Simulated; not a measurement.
# KCuO2: relaxation

Run with:

```bash
dft run input.yaml --threads 2 --pin off --max-ram 2560MiB --backend cpu --events-out ev --progress --plain --runs-dir out
```

The input file (plane waves):

```yaml
crystal:
  lattice:
    - [2.18171739, 5.83403697, 0.0]
    - [2.18171739, -5.83403697, 0.0]
    - [0.0, 0.0, -5.40268027]
  atoms:
    - { symbol: Cu, position: [0.0059, 0.9941, 0.75] }
    - { symbol: Cu, position: [0.9941, 0.0059, 0.25] }
    - { symbol: K, position: [0.3005, 0.6995, 0.75] }
    - { symbol: K, position: [0.6995, 0.3005, 0.25] }
    - { symbol: O, position: [0.1049, 0.8951, 0.0] }
    - { symbol: O, position: [0.8951, 0.1049, 0.5] }
    - { symbol: O, position: [0.8951, 0.1049, 0.0] }
    - { symbol: O, position: [0.1049, 0.8951, 0.5] }
  symmetry: { tolerance: 0.0003 }
kpoints:
  mp_grid: { grid: [5, 5, 4], shift: [0, 0, 0] }
magnetization:
  spin_polarized: false
scf:
  occupations: { method: fermi_dirac, width: 0.133 }
  lower_state_search: "off"
hamiltonian:
  pseudopotentials: { kind: paw }
  xc: r2scan
  hubbard: { projectors: atomic, sites: [{ species: Cu, l: d, u_eff: 6.28 }] }
basis:
  ecutwfc: 500
  fft_grid_basis: typed
relax:
  max_steps: 80
  cell: { p_target: 0.0 }
  f_tol: 0.03
output:
  forces: true
  stress: true
  eigenvalues: true
  bader: true
  populations: true
  elf: true
  write_potential: true
  volumetric_format: npy
  dos:
    e_range: [-12, 8]
    de: 0.05
    projected: { site_lists: { Cu: [Cu], K: [K], O: [O] } }
  write_density: true
checkpoint:
  read: saved_state
```

Origin of the cell: a database entry, scaled a little.

The saved state is a converged single point of the same cell.

Steps («new basis» is an SCF on plane waves selected anew at the same cell):

| step | ΔF (meV/atom) | max force component (eV/Å) | P (GPa) | volume (Å³) | SCF iterations | step was |
| --- | --- | --- | --- | --- | --- | --- |
| 1 | 0.0 | 1.926 | 0.47 | 137.53 | 8 | accepted |
| 2 | -8.8 | 1.112 | 0.70 | 135.89 | 8 | accepted |
| 3 | -15.8 | 0.214 | 0.20 | 137.48 | 7 | accepted |
| 4 | -16.2 | 0.081 | 0.11 | 137.93 | 7 | accepted |
| 5 | -16.2 | 0.035 | 0.00 | 138.34 | 7 | accepted |
| 6 | -16.2 | 0.006 | 0.01 | 138.26 | 6 | accepted |
| 7 | -16.3 | 0.006 | 0.02 | 138.26 | 6 | new basis |

Step 1, with forces in eV/Å:

```xyz
8
Lattice="2.182 5.834 0.000 2.182 -5.834 0.000 0.000 0.000 -5.403" Properties=species:S:1:pos:R:3:forces:R:3 pbc="T T T" step=1
Cu    2.182   -5.765   -4.052    0.000   -1.926    0.000
Cu    2.182    5.765   -1.351    0.000    1.926    0.000
K     2.182   -2.328   -4.052    0.000    0.115    0.000
K     2.182    2.328   -1.351    0.000   -0.115    0.000
O     2.182   -4.610    0.000    0.000    0.215   -0.947
O     2.182    4.610   -2.701    0.000   -0.215   -0.947
O     2.182    4.610    0.000    0.000   -0.215    0.947
O     2.182   -4.610   -2.701    0.000    0.215    0.947
```

Step 2, with forces in eV/Å:

```xyz
8
Lattice="2.190 5.747 0.000 2.190 -5.747 0.000 0.000 0.000 -5.398" Properties=species:S:1:pos:R:3:forces:R:3 pbc="T T T" step=2
Cu    2.190   -5.696   -4.049    0.000   -1.112    0.000
Cu    2.190    5.696   -1.350    0.000    1.112    0.000
K     2.190   -2.211   -4.049    0.000   -0.144    0.000
K     2.190    2.211   -1.350    0.000    0.144    0.000
O     2.190   -4.520   -0.005    0.000    0.031   -0.586
O     2.190    4.520   -2.704    0.000   -0.031   -0.586
O     2.190    4.520    0.005    0.000   -0.031    0.586
O     2.190   -4.520   -2.694    0.000    0.031    0.586
```

Step 3, with forces in eV/Å:

```xyz
8
Lattice="2.200 5.790 0.000 2.200 -5.790 0.000 0.000 0.000 -5.397" Properties=species:S:1:pos:R:3:forces:R:3 pbc="T T T" step=3
Cu    2.200   -5.758   -4.048    0.000   -0.214    0.000
Cu    2.200    5.758   -1.349    0.000    0.214    0.000
K     2.200   -2.266   -4.048    0.000   -0.062    0.000
K     2.200    2.266   -1.349    0.000    0.062    0.000
O     2.200   -4.564   -0.020    0.000    0.017   -0.117
O     2.200    4.564   -2.719    0.000   -0.017   -0.117
O     2.200    4.564    0.020    0.000   -0.017    0.117
O     2.200   -4.564   -2.678    0.000    0.017    0.117
```

Step 4, with forces in eV/Å:

```xyz
8
Lattice="2.215 5.763 0.000 2.215 -5.763 0.000 0.000 0.000 -5.403" Properties=species:S:1:pos:R:3:forces:R:3 pbc="T T T" step=4
Cu    2.215   -5.733   -4.053    0.000   -0.081    0.000
Cu    2.215    5.733   -1.351    0.000    0.081    0.000
K     2.215   -2.270   -4.053    0.000    0.000    0.000
K     2.215    2.270   -1.351    0.000    0.000    0.000
O     2.215   -4.537   -0.025    0.000   -0.011   -0.031
O     2.215    4.537   -2.727    0.000    0.011   -0.031
O     2.215    4.537    0.025    0.000    0.011    0.031
O     2.215   -4.537   -2.676    0.000   -0.011    0.031
```

Step 5, with forces in eV/Å:

```xyz
8
Lattice="2.216 5.772 0.000 2.216 -5.772 0.000 0.000 0.000 -5.407" Properties=species:S:1:pos:R:3:forces:R:3 pbc="T T T" step=5
Cu    2.216   -5.747   -4.055    0.000    0.035    0.000
Cu    2.216    5.747   -1.352    0.000   -0.035    0.000
K     2.216   -2.276   -4.055    0.000    0.005    0.000
K     2.216    2.276   -1.352    0.000   -0.005    0.000
O     2.216   -4.547   -0.022    0.000    0.003   -0.028
O     2.216    4.547   -2.726    0.000   -0.003   -0.028
O     2.216    4.547    0.022    0.000   -0.003    0.028
O     2.216   -4.547   -2.681    0.000    0.003    0.028
```

Step 7, with forces in eV/Å:

```xyz
8
Lattice="2.215 5.772 0.000 2.215 -5.772 0.000 0.000 0.000 -5.406" Properties=species:S:1:pos:R:3:forces:R:3 pbc="T T T" step=7
Cu    2.215   -5.744   -4.055    0.000   -0.003    0.000
Cu    2.215    5.744   -1.352    0.000    0.003    0.000
K     2.215   -2.275   -4.055    0.000    0.000    0.000
K     2.215    2.275   -1.352    0.000    0.000    0.000
O     2.215   -4.547   -0.025    0.000    0.000   -0.006
O     2.215    4.547   -2.728    0.000    0.000   -0.006
O     2.215    4.547    0.025    0.000    0.000    0.006
O     2.215   -4.547   -2.678    0.000    0.000    0.006
```

| Item | Value |
| --- | --- |
| Free energy lowered by | 16.3 meV/atom |
| Volume change | 0.53 % |
| Final pressure | 0.02 GPa |
| Relaxation steps listed | 7 |

Caveats: the relaxation held the start's symmetry, so the end may be a saddle point.

It ran for 130 s of wall time on 2 CPU thread(s) of a shared host, from a saved density.
